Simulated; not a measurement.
# TaP (I4_1md): a series of runs

One crystal, TaP, is run at these levels: PBEsol; tasks: band structure.

Everything below comes from runs of the program. Logs are shortened: lines on timing, memory, paths and dates and some standing lists are left out, and cuts for length are marked.

### Step 1. The crystal as given

The structure is tetragonal, space group I4_1md (No. 109). Conventional cell: a = 3.325 Å, b = 3.325 Å, c = 11.401 Å, α = 90.00°, β = 90.00°, γ = 90.00°. Ta (site symmetry 2mm) is surrounded by 6 P at 2.53 to 2.54 Å. P (site symmetry 2mm) has 6 Ta at 2.53 to 2.54 Å as nearest neighbours.

The cell is a database's computed one.

### Step 2. Band structure, PBEsol

input.yaml reads:

```yaml
crystal:
  lattice:
    - [-1.6624996, 1.6624996, 5.70069652]
    - [1.6624996, -1.6624996, 5.70069652]
    - [1.6624996, 1.6624996, -5.70069652]
  atoms:
    - { symbol: Ta, position: [0.74958442, 0.74958442, 0.0] }
    - { symbol: Ta, position: [0.49958442, 0.99958442, 0.5] }
    - { symbol: P, position: [0.16641757, 0.16641757, 0.0] }
    - { symbol: P, position: [0.91641757, 0.41641757, 0.5] }
kpoints:
  mp_grid: { grid: [11, 11, 11] }
  band_path:
    path:
      - [0.0, 0.0, 0.0]
      - [-0.5, 0.5, 0.0]
      - [-0.5, 0.5, -0.0425243085]
      - [-0.2712621542, 0.2712621542, -0.2712621542]
      - [0.0, 0.0, 0.0]
      - [0.5, 0.5, -0.5]
      - [0.2712621542, 0.7287378458, -0.7287378458]
      - [0.0, 0.5, -0.5]
    npoints: 8
scf:
  occupations: { method: fermi_dirac, width: 0.05 }
hamiltonian:
  xc: pbesol
  pseudopotentials: { kind: all_electron, lapw: { basis_error: 0.002 } }
output:
  forces: true
  stress: true
  eigenvalues: true
```

Potentials or basis: all-electron LAPW, scalar-relativistic.

The run is started by

```
> dft run input.yaml --threads 2 --pin off --max-ram 8192MiB --backend cpu --events-out ev --progress --plain --runs-dir out
```

The program printed:

```text
Warning: RAYON_NUM_THREADS=2 ignored (pool sized by the plan → 2); use --threads N
LAPW: plane waves up to 7.855 Å⁻¹, error target 2.0e-3 eV per atom; small_component_spin mean_spin; P in spheres of 1.081 Å, 13 of its electrons in bands, Dirac shells []; Ta in spheres of 1.445 Å, 37 of its electrons in bands, Dirac shells [] (how accurate: hamiltonian.pseudopotentials.lapw.basis_error, Limitations)
Engine: dft, x86_64-unknown-linux-gnu
Pseudopotentials: kind: all_electron
Pseudopotential: Ta, LAPW, valence charge 37, lapw/all_electron/scalar/gaussian/Ta, Koelling and Harmon's equation, gaussian nucleus
Pseudopotential: P, LAPW, valence charge 13, lapw/all_electron/scalar/gaussian/P, Koelling and Harmon's equation, gaussian nucleus
Functional definition: PBEsol
  exchange = pbesol_x
  correlation = pbesol_c
Crystal: 4 atoms, lattice volume = 63.025 Å³
Basis set: ecut = 235.09834711699608 eV, 519 PW (Γ), FFT grids on a1+a3, a2+a3, a3, exchange–correlation at level 2
Bands: 60, of which v1, the nominal top of the filled ones, is band 50 counted from 1 (49 counted from 0)
Symmetry: 8 space group operations
Space group: I41md (ITA 109), of the structure as read, at distance tolerance 4.0e-5 Å
k-points: 126 of 1331 (time reversal used)
Non-local potential: Ta, projectors of the file, none
Non-local potential: P, projectors of the file, none
Initial density: superposition of atomic densities (chi_scale 0.1, normalization cell, long waves kept (reshape's long-wave potential 0.00 eV rms))
Initial wavefunctions: plane waves of lowest kinetic energy (no species holds an atomic orbital)
Functional: x = pbesol(κ = 0.804, μ = 0.12345679012345678), c = pbesol(β = 0.046)
iter 1 solved again at ethr=8.98e-4 eV; its pass at ethr=1.00e-1 eV (dr2=8.98e-1 eV) is discarded
SCF iter   1: F=—  HF=-867478.097840 eV  |F-HF|=—  |Δ(HF+E_count)|=         —  Δρ=3.54e-2  dr2=9.00e-1  ethr=8.98e-4  ⟨swp⟩=2.1  Hψ=47409  notcnv=0
preconditioner: auto → Kerker (q_TF=auto, 2.946 Å⁻¹)  [metal: Δε(μ)=0.070 eV  Ē_g=21.365 eV  σ=0.050 eV  W_gap=0.33  n_scr=32 (ndim 8)  ℏωp=36.2 eV  f_vac=0.000  D(μ)=0.40/eV (n_scr^D=0)]
SCF iter   2: F=—  HF=-867477.623812 eV  |F-HF|=—  |Δ(HF+E_count)|=   4.74e-1  Δρ=1.63e-2  dr2=1.43e-1  ethr=8.98e-4  ⟨swp⟩=2.1  Hψ=23193  notcnv=0
SCF iter   3: F=—  HF=-867477.589318 eV  |F-HF|=—  |Δ(HF+E_count)|=   3.45e-2  Δρ=1.20e-2  dr2=9.28e-2  ethr=1.43e-4  ⟨swp⟩=2.0  Hψ=21959  notcnv=0
SCF iter   4: F=—  HF=-867477.572884 eV  |F-HF|=—  |Δ(HF+E_count)|=         —  Δρ=5.90e-3  dr2=2.49e-2  ethr=9.28e-5  ⟨swp⟩=2.0  Hψ=21806  notcnv=0
the basis was enlarged: its passes take 198.9 KiB over the memory plan, 2 of 2 planned eigensolver slots
iter 5 solved again at ethr=1.86e-6 eV; its pass at ethr=2.49e-5 eV (dr2=1.86e-3 eV) is discarded
SCF iter   5: F=—  HF=-867477.567989 eV  |F-HF|=—  |Δ(HF+E_count)|=   4.89e-3  Δρ=1.55e-3  dr2=1.86e-3  ethr=1.86e-6  ⟨swp⟩=2.0  Hψ=37572  notcnv=0
SCF iter   6: F=—  HF=-867477.567748 eV  |F-HF|=—  |Δ(HF+E_count)|=   2.41e-4  Δρ=5.24e-4  dr2=1.33e-4  ethr=1.86e-6  ⟨swp⟩=2.0  Hψ=21960  notcnv=0
SCF iter   7: F=—  HF=-867477.567755 eV  |F-HF|=—  |Δ(HF+E_count)|=   7.31e-6  Δρ=1.69e-4  dr2=1.74e-5  ethr=1.33e-7  ⟨swp⟩=2.0  Hψ=21958  notcnv=0
SCF iter   8: F=—  HF=-867477.567754 eV  |F-HF|=—  |Δ(HF+E_count)|=   6.73e-7  Δρ=3.14e-5  dr2=1.03e-6  ethr=1.74e-8  ⟨swp⟩=2.0  Hψ=21958  notcnv=0
SCF iter   9: F=—  HF=-867477.567754 eV  |F-HF|=—  |Δ(HF+E_count)|=   1.92e-7  Δρ=1.17e-5  dr2=1.24e-7  ethr=1.03e-9  ⟨swp⟩=2.0  Hψ=21958  notcnv=0
SCF iter  10: F=-867477.567754 eV  HF=-867477.567754 eV  |F-HF|=4.89e-8  |Δ(HF+E_count)|=  1.16e-10  Δρ=6.22e-6  dr2=4.74e-8  ethr=1.24e-10  ⟨swp⟩=2.0  Hψ=21958  notcnv=0
SCF 1 converged in 10 iterations: F = -867477.567754 eV  dr2 = 4.74e-8
NSCF: frozen V_eff on 57 k-points
SCF converged after 10 iterations
Free energy (F): -867477.567754 eV
Harris-Foulkes:  -867477.567754 eV  (|F-HF|=4.89e-8)
Internal energy: -867477.563684 eV  (E = F + TS)
E sigma→0 (E₀):  -867477.565719 eV
Entropy (-TS):   -0.004071 eV (-1.018 meV/atom)
Fermi energy:    20.020581 eV
--- Per-component energies (eV) ---
  E_band       = -5766.743607
  E_kinetic    = 966152.458617
  E_xc         = -18228.230187
  E_electrostatic = -1815401.792113  (all electrons and nuclei)
  E_smearing   = -0.004071  (= −TS)
  E_closure    = 0.000000  (closes the sum)
  E_atoms      = -867441.026882  (free atoms, spherical and without spin; not in F)
  Σ components = -867477.567754   (vs F -867477.567754, Δ=0.00e0)
  Basis errors (estimates in eV, not in F): energy 7.3e-4 per atom: plane waves 6.4e-4 (3.5e-4 summed), levels above the bands 2.5e-67, relativity 5.8e-8, radial functions 8.7e-5, core shells 9.8e-7; eigenvalues (radial functions only) 2.8e-6; not estimated: angular momenta, meshes, grids; target (lapw.basis_error) 2.0e-3; muffin-tin radii P 1.081 Å, Ta 1.445 Å
--- Forces (eV/Å), atoms counted from 1 ---
  atom   1  Ta     0.00000000    -0.00000000    -0.01281854
  atom   2  Ta    -0.00000000     0.00000000    -0.01281854
  atom   3  P     -0.00000000     0.00000000     0.01282199
  atom   4  P     -0.00000000    -0.00000000     0.01282199
  max |Σ_I F_I| component: 6.91e-6 eV/Å
--- Stress (GPa, compression-positive) ---
       -4.019345      -0.000000      -0.000000
       -0.000000      -4.019345       0.000000
       -0.000000       0.000000      -4.578129
  P = ⅓ Tr σ = -4.2056 GPa (-42.056 kbar)
--- Band table (eV; the first three rows and the last of 126) ---
  k-point 0: bands = ["-196.7122", "-196.7122", "-196.7095", "-196.7095", "-196.7049", "-196.7049", "-196.6940", "-196.6940", "-196.6926", "-196.6926", "-147.8464", "-147.8464", "-98.5879", "-98.5878", "-98.5823", "-98.5823", "-98.5761", "-98.5761", "-47.9313", "-47.9154", "-14.6331", "-14.4795", "-14.4795", "-14.3396", "-14.3396", "-14.3016", "0.2112", "0.2141", "0.2195", "0.2195", "0.2232", "0.2232", "0.2276", "0.2276", "0.2277", "0.2357", "0.2421", "0.2498", "0.2567", "0.2567", "6.3633", "9.1704", "12.9972", "16.6592", "17.5277", "17.5277", "17.5359", "18.0485", "18.4306", "18.4306", "21.0882", "22.0342", "22.6069", "23.2275", "23.3929", "23.3929", "24.3975", "24.3975", "25.1499", "25.9983"]
  k-point 1: bands = ["-196.7122", "-196.7122", "-196.7095", "-196.7095", "-196.7049", "-196.7049", "-196.6940", "-196.6940", "-196.6926", "-196.6926", "-147.8464", "-147.8464", "-98.5879", "-98.5878", "-98.5823", "-98.5823", "-98.5761", "-98.5761", "-47.9298", "-47.9146", "-14.6241", "-14.4987", "-14.4939", "-14.3592", "-14.3541", "-14.2997", "0.2121", "0.2148", "0.2196", "0.2196", "0.2228", "0.2229", "0.2267", "0.2273", "0.2280", "0.2353", "0.2431", "0.2504", "0.2561", "0.2561", "6.6109", "9.2703", "13.1266", "16.2822", "17.2116", "17.2970", "17.3039", "17.8961", "18.5573", "18.7425", "20.6748", "21.3731", "22.7478", "22.8920", "23.6207", "23.9747", "24.3370", "24.7709", "26.0036", "27.1605"]
  k-point 2: bands = ["-196.7122", "-196.7122", "-196.7095", "-196.7095", "-196.7049", "-196.7049", "-196.6940", "-196.6940", "-196.6926", "-196.6926", "-147.8464", "-147.8464", "-98.5879", "-98.5878", "-98.5823", "-98.5823", "-98.5761", "-98.5761", "-47.9257", "-47.9124", "-14.6055", "-14.5479", "-14.5256", "-14.4049", "-14.3914", "-14.3025", "0.2147", "0.2164", "0.2189", "0.2199", "0.2217", "0.2222", "0.2260", "0.2271", "0.2278", "0.2339", "0.2456", "0.2517", "0.2544", "0.2545", "7.2930", "9.4751", "13.6108", "15.3559", "16.1100", "16.5951", "16.7863", "18.1194", "19.0523", "19.1961", "20.3313", "20.4665", "22.2979", "23.4909", "24.1091", "24.4993", "24.5899", "25.8422", "27.4135", "27.8184"]
  k-point 125: bands = ["-196.7122", "-196.7122", "-196.7095", "-196.7095", "-196.7049", "-196.7049", "-196.6940", "-196.6940", "-196.6926", "-196.6926", "-147.8464", "-147.8464", "-98.5878", "-98.5878", "-98.5823", "-98.5823", "-98.5761", "-98.5761", "-47.9229", "-47.9226", "-14.5131", "-14.4838", "-14.4695", "-14.4593", "-14.3484", "-14.3317", "0.2114", "0.2123", "0.2201", "0.2216", "0.2220", "0.2235", "0.2249", "0.2253", "0.2315", "0.2316", "0.2475", "0.2481", "0.2575", "0.2583", "7.5558", "7.5817", "15.3608", "15.4704", "16.5037", "16.8215", "17.0921", "17.5101", "18.8032", "19.3473", "21.1229", "21.9732", "22.3981", "22.8522", "23.7028", "23.8376", "24.3538", "25.3048", "26.5692", "27.2129"]
```

bands.tsv:

```text
[... 71 lines left out ...]
```

Run time: 3.1 min. Hardware: 2 threads of Intel Xeon at 2.50GHz (Skylake/Cascade Lake), shared host; peak memory 0.9 GiB.

Results:

* Free energy: -867477.5678 eV
* Pressure: -4.2 GPa
* Largest force: 0.013 eV/Å
* Band gap along the path: none (metal or under the smearing width)

Forces in eV/Å, atoms in the order of the input:
```
Ta   0.000  0.000 -0.013
Ta   0.000  0.000 -0.013
P    0.000  0.000  0.013
P    0.000  0.000  0.013
```

Levels at the corners of the path, in eV from the Fermi level:
```tsv
point	band 46	band 47	band 48	band 49	band 50	band 51	band 52	band 53	band 54	band 55
Γ	-2.49	-2.48	-1.97	-1.59	-1.59	1.07	2.01	2.59	3.21	3.37
X	-5.12	-3.23	-3.23	-0.99	-0.99	3.48	3.48	3.65	3.65	4.31
Y	-5.06	-3.20	-3.20	-1.01	-1.01	3.22	3.22	3.55	3.55	4.31
S	-3.45	-2.53	-2.48	-1.84	-0.12	0.08	1.96	2.52	3.01	3.36
Γ	-2.49	-2.48	-1.97	-1.59	-1.59	1.07	2.01	2.59	3.21	3.37
Z	-3.03	-2.96	-2.96	-0.85	-0.85	1.50	1.50	2.80	2.80	3.68
S1	-3.45	-2.53	-2.48	-1.84	-0.12	0.08	1.96	2.52	3.01	3.36
N	-3.48	-2.51	-2.36	-1.73	-0.25	0.14	1.53	2.56	3.05	3.70
```

Caveat: spin-orbit coupling is left out, which moves the levels of the heavy elements.

(Part 1 of 2 ends here.)
